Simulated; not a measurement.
**LiPb: do energies and stresses tell the same story?**

Theory: DFT PBE, scalar-relativistic, plane waves, PAW.

Cutoff 420 eV; k points 12×12×12 on the computed 2-atom cell (Γ-centred); Gaussian smearing, width 0.10 eV; no spin polarisation.

Relaxed cell: Pm-3m, a = 3.576 Å, b = 3.576 Å, c = 3.576 Å, α = 90.00°, β = 90.00°, γ = 90.00°, 2 atoms in the primitive cell. Whether it is the stable form of this composition wasn't checked.

Energies at zero smearing and pressures from the stress tensor, at volumes with shape and atoms relaxed:
| V (Å³/atom) | E − E(first) (meV/atom) | P (GPa) |
| --- | --- | --- |
| 20.123 | 0.00 | 5.40 |
| 20.809 | -19.40 | 3.70 |
| 21.495 | -31.98 | 2.24 |
| 22.181 | -38.81 | 1.01 |
| 22.867 | -40.79 | -0.03 |
| 23.553 | -38.65 | -0.92 |
| 24.239 | -33.00 | -1.68 |
| 25.154 | -20.88 | -2.52 |

Task: Check P = −dE/dV between neighbouring volumes, and get the bulk modulus from the pressures alone.

Result: With 1 eV/Å³ = 160.2 GPa:
| middle V (Å³/atom) | −ΔE/ΔV (GPa) | mean P (GPa) |
| --- | --- | --- |
| 20.466 | 4.531 | 4.550 |
| 21.152 | 2.938 | 2.970 |
| 21.838 | 1.594 | 1.630 |
| 22.524 | 0.462 | 0.493 |
| 23.210 | -0.499 | -0.475 |
| 23.896 | -1.318 | -1.301 |
| 24.697 | -2.123 | -2.103 |

The two differ by 0.04 GPa at most. The mean of two end pressures misses the average over a step by about ΔV² P″/12, up to 0.02 GPa here; with that taken off 0.02 GPa remains. Around V = 22.867 Å³/atom, the two neighbours give B = −V ΔP/ΔV = 22.867 × 1.94 / 1.372 = 32.3 GPa, against B0 = 32.3 GPa from the Birch–Murnaghan fit of the energies.

Spin–orbit coupling is left out, which can shift energies with elements as heavy as these.

Wall time of the runs with 2 atoms in the input, where recorded: PBE cell relaxation, 3.5 s on 2 threads of Intel Xeon 6975P-C (Granite Rapids); PBE single point (8 runs), 2.8 to 26 s each on one thread of Intel Xeon Platinum 8259CL (Skylake/Cascade Lake). Launch command of the longest: `dft run input.yaml --threads 1 --pin off --max-ram 2560MiB --backend cpu --events-out ev --progress --plain --runs-dir out`. Each time covers all that its run computed. The hosts were shared, so the times are rough. The program was a development build.
